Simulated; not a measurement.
## LiNbO₃: a vibration from a frozen displacement

All numbers below come from DFT r2SCAN, scalar-relativistic, plane waves, PAW. The runs took a 500 eV cutoff, a Γ-centred 6×6×6 mesh and Gaussian smearing (0.05 eV). No spin polarisation. Energies are free energies at this smearing, counted from the undisturbed cell; pressure is positive in compression.

The starting cell (relaxed at this level; this form isn't the usual structure):

```
Li Nb O
1.0
     2.59239    1.49672    4.56282
    -2.59239    1.49672    4.56282
     0.00000   -2.99343    4.56282
Li Nb O
2 2 6
Direct
  0.25000 0.25000 0.25000
  0.75000 0.75000 0.75000
  0.00000 0.00000 0.00000
  0.50000 0.50000 0.50000
  0.12848 0.37152 0.75000
  0.75000 0.12848 0.37152
  0.37152 0.75000 0.12848
  0.87152 0.62848 0.25000
  0.25000 0.87152 0.62848
  0.62848 0.25000 0.87152
```

Atom 5 (O) is moved by x along the Cartesian unit vector (0.707, 0.707, 0.000); the cell and all other atoms stay fixed. The cell's volume is 106.22 Å³; the moved atoms weigh 15.999 u together and the others 279.688 u.

| x (Å) | ΔE (meV/cell) | total force on the moved atoms along the move (eV/Å) | pressure (GPa) |
| --- | --- | --- | --- |
| -0.2000 | 205.50 | 1.9637 | -0.8276 |
| -0.1500 | 118.26 | 1.5215 | -0.7715 |
| -0.1000 | 53.83 | 1.0503 | -0.6213 |
| -0.0500 | 13.80 | 0.5449 | -0.3667 |
| 0.0000 | 0.00 | -0.0001 | 0.0028 |
| 0.0500 | 14.57 | -0.5908 | 0.4967 |
| 0.1000 | 59.95 | -1.2337 | 1.1252 |
| 0.1500 | 138.93 | -1.9361 | 1.8970 |
| 0.1750 | 192.00 | -2.3120 | 2.3392 |
| 0.2000 | 254.68 | -2.7054 | 2.8200 |

Question: What frequency belongs to this motion?

Answer: The force constant is k = −dF/dx = 11.357 eV/Å², from the parabola through x = -0.0500, 0 and 0.0500. In every cell the moved atoms swing against the rest, so the mass is μ = m₁m₂/(m₁ + m₂) = 15.133 u, and ν̃ = 521.5 cm⁻¹ × √(|k|/μ) = 452 cm⁻¹. The pattern needn't be a normal mode: ν̃² is then a weighted mean of the squared nonzero frequencies at the zone centre of this cell, taken without macroscopic field, so it lies between the lowest and the highest of them.

Question: How far does the harmonic law reach?

Answer: At x = -0.200 Å, kx²/2 = 227.14 meV against the computed 205.50 meV (-9.5 %): the well softens in this direction at large amplitude.

Timing: 10 of the runs behind this (r2SCAN single point; inputs of 10 atoms) took 6 to 31 s of wall time each (median 30 s), on 2 threads of Intel Xeon Platinum 8488C (Sapphire Rapids). Launch command: `dft run input.yaml --threads 2 --pin off --max-ram 5120MiB --backend cpu --events-out ev --progress --plain --runs-dir out`. The hosts were shared, and the program was a development build.
